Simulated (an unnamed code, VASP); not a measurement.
# SrTe: VASP beside the unnamed code

Contents of INCAR:

```
ALGO = Fast
EDIFF = 1E-6
ENCUT = 520
GGA = PE
ISIF = 2
ISMEAR = 0
LASPH = T
LCHARG = F
LREAL = F
LWAVE = F
NBANDS = 15
NELM = 100
PREC = Accurate
SIGMA = 0.02
```

Contents of KPOINTS:

```
k-points
0
Gamma
  6 6 6
```

Contents of POSCAR:

```
SrTe
1.0
    0.0000000000      3.5657713042      3.5657713042
    3.5657713042      0.0000000000      3.5657713042
    3.5657713042      3.5657713042      0.0000000000
Sr Te
1 1
Direct
    0.0000000000      0.0000000000      0.0000000000
    0.7500000000      0.7500000000      0.7500000000
```

Input for the unnamed code:

```yaml
crystal:
  lattice:
    - [0.0, 3.5657713042, 3.5657713042]
    - [3.5657713042, 0.0, 3.5657713042]
    - [3.5657713042, 3.5657713042, 0.0]
  atoms:
    - { symbol: Sr, position: [0.0, 0.0, 0.0] }
    - { symbol: Te, position: [0.75, 0.75, 0.75] }
basis:
  ecutwfc: 420
kpoints:
  mp_grid: { grid: [6, 6, 6] }
hamiltonian:
  xc: pbe
scf:
  occupations: { method: gaussian, width: 0.02 }
output:
  forces: true
  stress: true
  eigenvalues: true
```

Alike in both runs: task single point; functional PBE; k mesh 6 × 6 × 6; occupations gaussian, width 0.02 eV; no spin polarisation.

```csv
,VASP,unnamed code
version,VASP 6.6.1,unnamed code
potentials or method,"VASP PAW PBE potentials, release 64 (Sr_sv, Te)","scalar-relativistic, plane waves, PAW"
plane-wave cutoff (eV),520,420
valence electrons in the cell,16,26
```

|  | VASP | unnamed code | unnamed code less VASP |
| --- | --- | --- | --- |
| gap on the k mesh at the Fermi level (eV) | 3.04 | 3.04 | -0.003 |
| least direct gap on the mesh (eV) | 3.06 | 3.07 | +0.012 |
| pressure (GPa) | 4.0 | 3.9 | -0.10 |

With one functional, cell and mesh, what is left measures potentials, basis and numerics. The two sets of potentials don't hold the same shells in valence.

Caveats: spin-orbit coupling is left out, which moves the levels of the heavy elements. A k mesh can miss the band edges.

How long it took:

|  | VASP | unnamed code |
| --- | --- | --- |
| wall time | not given | 4.7 s |
| run on | 1 core | 1 thread |
| processor | Intel Xeon Platinum 8488C (Sapphire Rapids) | not recorded |
| launch command | `mpirun -np 1 vasp_std > vasp.out` | `dft run input.yaml --threads 1 --pin off --max-ram 1331MiB --backend cpu --events-out ev --progress --plain --runs-dir out` |

Each run was timed once on a shared host, so it is rough. A run may also have computed things that aren't shown. The unnamed code was a development build. These times show the scale of the cost.
